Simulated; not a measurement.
## ZnS: from supercell energies to defect levels (Sn on the Zn site)

The calculation used an electronic-structure code, DFT PBE, scalar-relativistic, plane waves, PAW. (420 eV cutoff, 2×2×2 k-mesh, shifted by half a step, Gaussian smearing of 0.01 eV, collinear spin in charge +1 alone)

Host crystal, relaxed:

```cif
data_structure
_symmetry_space_group_name_H-M 'P 1'
_symmetry_Int_Tables_number 1
_cell_length_a 3.8441
_cell_length_b 3.8441
_cell_length_c 6.3046
_cell_angle_alpha 90.000
_cell_angle_beta 90.000
_cell_angle_gamma 120.000
_cell_volume 80.68
loop_
_atom_site_label
_atom_site_type_symbol
_atom_site_fract_x
_atom_site_fract_y
_atom_site_fract_z
_atom_site_occupancy
Zn1 Zn 0.33333 0.66667 0.00027 1
Zn2 Zn 0.66667 0.33333 0.50027 1
S1 S 0.33333 0.66667 0.37473 1
S2 S 0.66667 0.33333 0.87473 1
```

The Sn on the Zn site was set at (0.333, 0.667, 0.000) of the host cell, in a supercell of 48 sites (968 Å³), relaxed at fixed cell in each charge q. The host's Kohn–Sham gap is 2.08 eV and its static dielectric constant 9.2 (mean). For each charge: the supercell's free energy over the neutral one with q electrons exchanged at the valence band top, F(q) − F(0) + qE_v; the image-charge term; and the term that aligns the potential far from the defect with the host's.

```tsv
q	F(q) − F(0) + qE_v (eV)	image charge (eV)	alignment (eV)
+2	-2.959	0.899	0.259
+1	-1.414	0.225	0.159
0	0.000	0.000	0.000
```

Add the terms and find the levels between neighbouring charges, ε(q/q′) = [A(q′) − A(q)]/(q − q′), with and without the two corrections.

A(q): -1.802 eV for +2, -1.030 eV for +1, 0.000 eV for 0.
| level | corrected (eV over E_v) | uncorrected (eV) |
| --- | --- | --- |
| (+2/+1) | 0.77 | 1.55 |
| (+1/0) | 1.03 | 1.41 |

As a check, a point charge in a simple cubic cell of this volume has q²αe²/(2εL) = 0.224 q² eV (e² = 14.40 eV Å, α = 2.837, L = 9.89 Å); the shape of the real cell and the anisotropy of ε can change it somewhat. The term grows as q², so it pushes donor levels down and acceptor levels up.

Which of these charges is lowest with the Fermi level at the valence band top, at mid-gap and at the conduction band bottom?

The line A(q) + qE_F that lies lowest gives the charge: +2 at E_F = 0.00 eV, 0 at E_F = 1.04 eV, 0 at E_F = 2.08 eV. Charges beyond those computed could lie lower near the band edges.

The neutral defect forms at 2.17 eV with atoms taken from and returned to the elements. What are the formation energies at those three Fermi levels, and what share of sites would hold the defect at 1200 K with E_F at mid-gap, if the host still stood at that temperature?

E_f = E_f(0) + A(q) + qE_F = 0.37, 2.17, 2.17 eV. In the dilute limit the share is exp(−E_f/k_BT) = exp(−2.170/0.1034) = 7.7×10⁻¹⁰, leaving out degeneracy and vibrational entropy. Both elements stand at their elemental potentials, a limit that the host or competing compounds often put out of reach. The small cell and the narrow Kohn–Sham gap leave errors of tenths of an eV or more, which change the share by orders of magnitude.

Run times: 7 of the runs behind this (inputs of 2 to 48 atoms) took 6.6 s to 9.1 min of wall time each (median 40 s), on 1 to 10 threads of Arm Neoverse V1 or Intel Xeon Platinum 8259CL (Skylake/Cascade Lake), where recorded. Of these: PBE single point, 40 s on 4 threads; PBE relaxation (3 runs), 2.6 to 9.1 min each on 4 threads. Launch command of the longest: `dft run input.yaml --threads 4 --pin off --max-ram 6144MiB --backend cpu --events-out ev --progress --plain --runs-dir out`. This isn't a like-for-like benchmark. Some machines were shared with other jobs. The program was a development build.
